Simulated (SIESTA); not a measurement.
Runs of SIESTA 5.4.2 on NiO2. It takes space group P-3m1 (No. 164, trigonal). Conventional cell: a = 2.799 Å, b = 2.799 Å, c = 4.618 Å, α = 90.00°, β = 90.00°, γ = 120.00°. Ni (site symmetry -3m) has 6 O at 1.88 Å as nearest neighbours. Around O (site symmetry 3m) lie 3 Ni at 1.88 Å. The cell comes from a database or a generator and needn't be the stable form of this composition.

```tsv
task	level	potentials or basis	cell	k mesh	gap on the mesh (eV)	pressure (GPa)	moment (μB)	V0 of scaled cells (Å³/atom)	B0 (GPa)	largest force (eV/Å)
single point	PBE	PseudoDojo 0.4 standard (PBE files), DZP (energy shift 0.003 Ry; two zetas on semicore shells)	atoms moved at random, drawn with an rms of 0.05 Å	11 × 11 × 6	0.78	3.5	0.00	-	-	1.74
equation of state	PBEsol	PseudoDojo 0.4 standard (PBEsol files), DZP (energy shift 0.003 Ry; two zetas on semicore shells)	as given	8 × 8 × 4	-	-	-	10.32	(b)	-
equation of state	LDA	PseudoDojo 0.4 standard (LDA files), DZP (energy shift 0.003 Ry; two zetas on semicore shells)	as given	8 × 8 × 4	-	-	-	10.00	225	-
single point	PBE	PseudoDojo 0.4 standard (PBE files), DZP (energy shift 0.003 Ry; two zetas on semicore shells)	as given	11 × 11 × 6	(a)	5.2	0.00	-	-	0.35
```

Alike in all rows: spin collinear, ferromagnetic start; smearing fermi-dirac 0.05 eV; grid cutoff 800 Ry; energy shift 0.003 Ry.

**Question.** Estimate the missing entries.

**Answer.** (a) 0.88; (b) 203.

Caveats: short orbitals over semicore shells can move pressures by several GPa; the basis of atomic orbitals isn't converged, which shifts pressures, moduli and gaps; an odd mesh through Γ misses points on the zone boundary, where band edges often lie (some runs); the cell was scaled at fixed shape and fractional positions, which overstates the stiffness of a crystal with free parameters, most of all of layers and chains (some runs).

Wall times with 3 atoms in the input: PBE single point (2 runs), 5.7 to 5.9 min each on one thread of Intel Xeon at 2.5 GHz (Skylake/Cascade Lake); LDA equation of state, 6.1 min on one thread of Arm Neoverse V2; PBEsol equation of state, 6.6 min on one thread of Arm Neoverse V2. Each time covers all that its run computed. The hosts were shared with other jobs, which can slow a run.
